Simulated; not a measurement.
# Mg₃BH₃O₆: a run for the field gradients

```yaml
crystal:
  lattice:
    - [8.924, 0.0, 0.0]
    - [-4.462, 7.7284107034, 0.0]
    - [0.0, 0.0, 3.116]
  atoms:
    - { symbol: Mg, position: [0.3721, 0.3395, 0.25] }
    - { symbol: Mg, position: [0.0326, 0.3721, 0.75] }
    - { symbol: Mg, position: [0.6605, 0.0326, 0.25] }
    - { symbol: Mg, position: [0.6279, 0.6605, 0.75] }
    - { symbol: Mg, position: [0.9674, 0.6279, 0.25] }
    - { symbol: Mg, position: [0.3395, 0.9674, 0.75] }
    - { symbol: B, position: [0.3333333333, 0.6666666667, 0.25] }
    - { symbol: B, position: [0.6666666667, 0.3333333333, 0.75] }
    - { symbol: H, position: [0.9, 0.81, 0.25] }
    - { symbol: H, position: [0.09, 0.9, 0.75] }
    - { symbol: H, position: [0.19, 0.09, 0.25] }
    - { symbol: H, position: [0.1, 0.19, 0.75] }
    - { symbol: H, position: [0.91, 0.1, 0.25] }
    - { symbol: H, position: [0.81, 0.91, 0.75] }
    - { symbol: O, position: [0.7924, 0.7053, 0.25] }
    - { symbol: O, position: [0.0871, 0.7924, 0.75] }
    - { symbol: O, position: [0.2947, 0.0871, 0.25] }
    - { symbol: O, position: [0.2076, 0.2947, 0.75] }
    - { symbol: O, position: [0.9129, 0.2076, 0.25] }
    - { symbol: O, position: [0.7053, 0.9129, 0.75] }
    - { symbol: O, position: [0.4462, 0.602, 0.25] }
    - { symbol: O, position: [0.8442, 0.4462, 0.75] }
    - { symbol: O, position: [0.398, 0.8442, 0.25] }
    - { symbol: O, position: [0.5538, 0.398, 0.75] }
    - { symbol: O, position: [0.1558, 0.5538, 0.25] }
    - { symbol: O, position: [0.602, 0.1558, 0.75] }
kpoints:
  mp_grid: { grid: [3, 3, 7] }
scf:
  occupations: { method: fermi_dirac, width: 0.02 }
  max_iter: 60
hamiltonian:
  xc: pbe
  pseudopotentials: { kind: paw }
output:
  forces: true
  stress: true
  populations: true
  efg:
    quadrupole_moments_barn: { Mg: 0.1994, B: 0.04059, H: 0.00285783, O: -0.02558 }
    contact_densities: true
magnetization:
  spin_polarized: many
```

```sh
dft run input.yaml --threads 1 --pin off --max-ram 2560MiB --backend cpu --events-out ev --progress --plain --runs-dir out
```

(1) Does this calculation finish, and if not, why?

## Answers

(1) The input was rejected before any iteration. The input holds a value of the wrong type. The program says:

```
Error: YAML parse error: error: line 49 column 19: invalid boolean (strict mode expects true/false)
  --> <input>:49:19
   |
47 |     contact_densities: true
48 | magnetization:
49 |   spin_polarized: many
   |                   ^ invalid boolean (strict mode expects true/false)
```

Against a sound input the change was `magnetization.spin_polarized`: not typed → many; `scf.max_iter`: not typed → 60.

With the sound settings the run converges and gives V_zz (10²¹ V/m²) Mg 0.70 (η 0.45), B 2.70 (η 0.00), H 5.10 (η 0.05), O15 14.62 (η 0.05), O21 -6.76 (η 0.87); a site carries the number of its first atom in the input. At this cell the PBE pressure is 10 GPa, so with PBE the cell would grow if it were relaxed. The entry's cell may itself be off. The largest force is 1.3 eV/Å, so the atoms aren't at the calculated equilibrium and relaxing them would move these values.
